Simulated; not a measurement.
LiB (P6_3/mmc), random displacements

All numbers below come from DFT PBEsol, scalar-relativistic, plane waves, PAW. Cutoff 420 eV, Γ-centred 12×12×16 k-points, Gaussian smearing of 0.15 eV. No spin polarisation. Energies are free energies at this smearing, counted from the undisturbed cell; pressure is positive in compression.

Zero of the scan (relaxed at this level; it needn't be the usual structure):

```yaml
crystal:
  lattice:
    - [3.98628, 0.00000, 0.00000]
    - [-1.99314, 3.45222, 0.00000]
    - [0.00000, 0.00000, 3.10697]
  atoms:
    - { symbol: Li, position: [0.33333, 0.66667, 0.25000] }
    - { symbol: Li, position: [0.66667, 0.33333, 0.75000] }
    - { symbol: B, position: [0.00000, 0.00000, 0.25000] }
    - { symbol: B, position: [0.00000, 0.00000, 0.75000] }
```

The atoms are displaced (Å, in the unstrained cell):

```csv
atom,ux,uy,uz
Li1,-0.139,-0.135,0.190
Li2,0.138,-0.012,0.009
B3,-0.107,0.102,-0.041
B4,0.107,0.045,-0.158
```

Strain (Voigt, engineering shear): (-0.0445, 0.0101, 0.0279, -0.0040, 0.0803, 0.0054).

What are the energy change, the stress and the forces?

ΔE = 126.6 meV/atom; stress (xx, yy, zz, yz, xz, xy; compression positive) (5.90, 3.41, -11.49, -0.10, -0.18, 1.94) GPa.
```tsv
atom	Fx (eV/Å)	Fy	Fz
Li1	0.49	0.97	-0.22
Li2	-0.57	0.00	0.29
B3	0.64	-0.83	-3.00
B4	-0.56	-0.13	2.93
```

Cost: 1 run of about 0.8 core-minutes, on Arm Neoverse V1 (shared hosts).